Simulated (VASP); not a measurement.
Here is a VASP 6.6.1 calculation.

The input INCAR:

```
  PREC = Accurate
  ENCUT = 520
  EDIFF = 1E-6
  ISMEAR = 0
  SIGMA = 0.05
  LREAL = F
  LASPH = T
  NELM = 100
  ALGO = Normal
  ISIF = 2
  LWAVE = F
  LCHARG = F
  GGA = CA
  NBANDS = 15
```

KPOINTS

```
regular mesh
0
Gamma
  6 6 6
```

Contents of POSCAR:

```
CsBr
1.0
    4.2860000000      0.0000000000      0.0000000000
    0.0000000000      4.2860000000      0.0000000000
    0.0000000000      0.0000000000      4.2860000000
Cs Br
1 1
Direct
    0.0000000000     -0.1166588894      0.0000000000
    0.5000000000      0.5000000000      0.5000000000
```

Potentials or basis: VASP PAW LDA potentials, release 64 (Cs_sv, Br).

Run with:

```bash
$ cat potpaw_LDA.64/Cs_sv/POTCAR potpaw_LDA.64/Br/POTCAR > POTCAR
$ mpirun -np 1 vasp_std > vasp.out
```

**Question.** Predict the pressure.

**Answer.** -0.5 GPa.

**Question.** Predict the band gap on the k mesh.

**Answer.** 4.16 eV, direct.

**Question.** Predict the largest force.

**Answer.** 0.360 eV/Å.

Forces on the atoms (eV/Å):
```
Cs   0.000  0.360  0.000
Br   0.000 -0.360  0.000
```

Caveat: spin-orbit coupling is left out, which moves the levels of the heavy elements.

Cost: the LDA single point behind this (2 atoms in its input) took 17 s (wall time) on one MPI rank of Intel Xeon Platinum 8375C (Ice Lake). The host was shared with other jobs.
